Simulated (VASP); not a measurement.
## CrTe under changes of volume

One of the cells (21.738 Å³/atom); the others are scaled copies at fixed shape and fractional positions:

```
Te Cr
1.0
     4.00737    0.00000    0.00000
    -2.00368    3.47048    0.00000
     0.00000    0.00000    6.25213
Te Cr
2 2
Direct
  0.66667 0.33333 0.75000
  0.33333 0.66667 0.25000
  0.00000 0.00000 0.50000
  0.00000 0.00000 0.00000
```

```yaml
Program: VASP 6.6.1
Functional: PBE
Potentials_or_basis: VASP PAW PBE potentials, release 64 (Te, Cr_pv)
Cutoff: 520 eV
k_mesh: 8 × 8 × 5
Occupations: fermi-dirac, width 0.05 eV
Spin: collinear spin, ferromagnetic start
Starting_moments: "[0.0, 0.0, 3.0, 3.0] μB"
```

```tsv
volume (Å³/atom)	energy over the lowest point (meV/atom)	pressure (GPa)	moment (μB per cell)
20.033	67.31	7.7	6.61
20.459	48.80	6.3	6.78
20.885	33.76	4.9	6.94
21.738	13.47	3.0	7.30
22.164	?	?	?
22.590	0.00	1.7	7.68
```

Q: What does the run at 22.164 Å³/atom give?

A: Energy over the lowest point 5.99 meV/atom; pressure 2.4 GPa; moment 7.51 μB per cell.

Worked out: A Birch-Murnaghan fit of order 3 (a polynomial in V^(-2/3)) to the other rows has no minimum within the range. It gives 6.10 meV/atom at 22.164 Å³/atom, against the run's 5.99, and -dE/dV = 2.5 GPa, against 2.4. A straight line through the other rows of the moment, of slope 0.418 μB per Å³/atom, gives 7.49 μB, against the run's 7.51.

Energies are extrapolated to zero smearing.

Caveats: only a ferromagnetic start was run, and an antiferromagnetic order may lie lower in energy.

Timing: 6 timed runs behind this (PBE equation of state; inputs of 4 atoms) took 2.4 to 2.7 min of wall time each (median 2.6 min), on one MPI rank of Intel Xeon Platinum 8375C (Ice Lake). Launch command: `mpirun -np 1 vasp_std > vasp.out`. The hosts were shared with other jobs.
